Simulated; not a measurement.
Au:

```
CELL_PARAMETERS angstrom
1.41131 -2.55593 0.00000
1.41131 2.55593 0.00000
0.00000 0.00000 4.89317
ATOMIC_POSITIONS crystal
Au 0.33467 0.66533 0.25000
Au 0.66533 0.33467 0.75000
```

This isn't the form of Au at room conditions, which is fcc.

Base run:

```yaml
Program: an electronic-structure code
Functional: LDA
Potentials_or_basis: all-electron LAPW, scalar-relativistic
Cutoff: 261 eV (chosen from the basis error)
Basis_error_allowed: 0.001 eV/atom
k_mesh: 11 × 11 × 6
Occupations: fermi-dirac, width 0.05 eV
Spin: no spin polarisation
```

Its results: pressure -9.6 GPa; largest force 0.014 eV/Å.

The run is repeated on the same cell with these changes: functional from LDA to r2SCAN. What comes out?

Pressure -0.4 GPa; largest force 0.013 eV/Å.

Of two timed runs behind this (inputs of 2 atoms), the shorter took 77 s of wall time and the longer 1.7 min, on one thread of Arm Neoverse V1. The hosts were shared with other jobs. The program was a development build.
